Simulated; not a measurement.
This guess for AlIr is about to be relaxed.

```
CELL_PARAMETERS angstrom
4.91360 0.00000 0.00000
0.00000 4.91360 0.00000
0.00000 0.00000 4.41344
ATOMIC_POSITIONS crystal
Al 0.50000 0.00000 0.61057
Al 0.00000 0.50000 0.61057
Al 0.50000 0.50000 0.74366
Ir 0.00000 0.00000 0.76164
Ir 0.50000 0.00000 0.09861
Ir 0.00000 0.50000 0.09861
```

All numbers below come from an electronic-structure code, DFT PBE, scalar-relativistic, plane waves, PAW. Cutoff 420 eV, Gaussian smearing, Γ-centred meshes. Cell and atoms relax first on a coarse mesh and then on a finer one. In between, the cell is made exact in the group found at 0.06 Å. In metals the finer mesh still leaves noise of several meV/atom or more. The steps can't lower the symmetry of their start. No spin polarisation in the relaxation; trial moments died out in a coarse test.

A guess keeps its type if space group and coordination stay and the shape of the cell changes little (axis ratios within about 15 %, angles within 6°); the volume may change.

Problem. Does it keep its structure type, or change into something else?

Solution. It doesn't keep its type. The symmetry stays P4mm (No. 99). The volume per atom shrinks by 12.3 %, from 17.8 to 15.6 Å³. The shortest distance goes from 2.15 Å (Al–Ir) to 2.42 Å (Al–Ir). The ratio c/a of the conventional cell changes by a factor of 1.77. Counting neighbours within 15 % of an atom's shortest distance, the start has Al 2/4, Ir 2/8 and the end Al 7/12, Ir 7/12. In detail, at the end Al on a site of symmetry 2mm has 3 Ir at 2.42–2.55 Å and 6 Al at 2.75–2.88 Å; around Al on a site of symmetry 4mm lie 4 Ir at 2.54 Å, 4 Ir at 2.79 Å and 4 Al at 2.88 Å; around Ir on a site of symmetry 4mm lie 4 Al at 2.55 Å, 4 Al at 2.79 Å and 4 Ir at 2.86 Å; 1 more site not described.

```
CELL_PARAMETERS angstrom
3.89151 0.00000 0.00000
0.00000 3.89151 0.00000
0.00000 0.00000 6.17381
ATOMIC_POSITIONS crystal
Al 0.50000 0.00000 0.51602
Al 0.00000 0.50000 0.51602
Al 0.50000 0.50000 0.86046
Ir 0.00000 0.00000 0.78349
Ir 0.50000 0.00000 0.12385
Ir 0.00000 0.50000 0.12385
```

Formation energies are uncorrected and refer to the elements' standard structures at the same level.

Problem. At what energy does it end?

Solution. −0.28 eV/atom.

The last run used a 10×10×6 mesh (in the run's order of axes) for its 6-atom cell and Gaussian smearing of 0.10 eV. Spin–orbit coupling, which can matter for Ir, is left out. Symmetry constrained the relaxation, so the result can be a saddle point. Another cell of AlIr relaxed alike, in Pm-3m (a Materials Project cell), lies 0.65 eV/atom lower, so this cell isn't the stable form at this level.

In counts of neighbours, a slash parts the counts of unlike sites.

Wall times, where recorded: PBE single point (2 runs, 6 atoms), 11 to 36 s each; PBE cell relaxation (3 runs, 2 to 6 atoms), 53 s to 4.1 min each. They ran on one thread of Intel Xeon at 2.5 GHz (Skylake/Cascade Lake). Launch command: `dft run input.yaml --threads 1 --pin off --max-ram 2560MiB --backend cpu --events-out ev --progress --plain --runs-dir out`. The times give a sense of scale, and aren't a controlled comparison. The hosts were shared with other jobs. The program was a development build.
